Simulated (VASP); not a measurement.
# InTe: single point with PBE

The system is InTe.

```
Te In
1.0
     0.00000    3.08000    3.08000
     3.08000    0.00000    3.08000
     3.08000    3.08000    0.00000
Te In
1 1
Direct
  0.50000 0.50000 0.50000
  0.00000 0.00000 0.00000
```

```json
{"Program": "VASP 6.6.1", "Task": "single point", "Functional": "PBE", "Potentials or basis": "VASP PAW PBE potentials, release 64 (Te, In_d)", "Cutoff": "520 eV", "k mesh": "8 × 8 × 8", "Occupations": "gaussian, width 0.029 eV", "Spin": "no spin polarisation", "Further INCAR settings": "ALGO = Fast; EDIFF = 1e-06"}
```

```yaml
Pressure: 3.0 GPa
Band_gap_on_the_k_mesh: none (metal or under the smearing width)
```

Levels at points of the mesh, in eV from the Fermi level:
| k point | band 5 | band 6 | band 7 | band 8 | band 9 | band 10 | band 11 | band 12 | band 13 |
| --- | --- | --- | --- | --- | --- | --- | --- | --- | --- |
| (0.00, 0.00, 0.00) | -14.82 | -12.75 | -2.34 | -1.76 | -1.76 | -1.76 | 5.20 | 5.23 | 5.39 |
| (0.50, 0.00, 0.00) | -14.80 | -11.58 | -7.12 | -1.51 | -1.51 | 1.01 | 1.83 | 1.83 | 2.00 |
| (0.50, 0.50, 0.00) | -14.78 | -10.96 | -5.39 | -4.14 | -3.41 | -3.41 | 2.63 | 6.79 | 6.79 |

Run time: 11 s on 1 thread of Intel(R) Xeon(R) 6975P-C (Granite Rapids), on a shared host, peak memory 0.18 GiB.

The run has no spin-orbit coupling, so splittings on Te are missing.
